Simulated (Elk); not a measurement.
# TlI under changes of volume

One of the cells (36.991 Å³/atom); the others are scaled copies at fixed shape and fractional positions:

```
Tl I
1.0
     4.19800    0.00000    0.00000
     0.00000    4.19800    0.00000
     0.00000    0.00000    4.19800
Tl I
1 1
Cartesian
  0.0000 0.0000 0.0000
  2.0990 2.0990 2.0990
```

- Program: Elk 11.2.3 (patched build)
- Functional: LDA
- Potentials or basis: APW+lo converged
- rgkmax: 10
- k mesh: 6 × 6 × 6
- Occupations: fermi-dirac, width 0.05 eV
- Spin: no spin polarisation

| volume (Å³/atom) | energy over the lowest point (meV/atom) | gap on the mesh (eV) |
| --- | --- | --- |
| 34.772 | 0.00 | 1.25 |
| 35.511 | 5.27 | 1.33 |
| 36.251 | 12.56 | 1.40 |
| 36.991 | 21.61 | 1.47 |
| 37.731 | 32.15 | 1.53 |
| 38.471 | 44.00 | 1.60 |
| 39.211 | ? | ? |

Q: What does the run at 39.211 Å³/atom give?

A: Energy over the lowest point 57.06 meV/atom; gap on the mesh 1.65 eV.

Worked out: A Birch-Murnaghan fit of order 3 (a polynomial in V^(-2/3)) to the other rows has no minimum within the range. It gives 56.96 meV/atom at 39.211 Å³/atom, against the run's 57.06. A straight line through the other rows of the gap, of slope 3.42 eV per unit of ln V, extrapolates to 1.67 eV, against the run's 1.65.

Energies are extrapolated to zero smearing.

Caveats: spin-orbit coupling is left out, which as a rule narrows the gap of such compounds by several tenths of an eV; some core charge leaks from the spheres.

A mesh can miss the band edges.

Run times: 7 timed runs behind this (LDA equation of state; inputs of 2 atoms) took 19 to 23 s of wall time each (median 22 s), on 4 threads of Arm Neoverse V2. Launch command: `OMP_NUM_THREADS=4 elk`. The hosts were shared, so the times are rough.
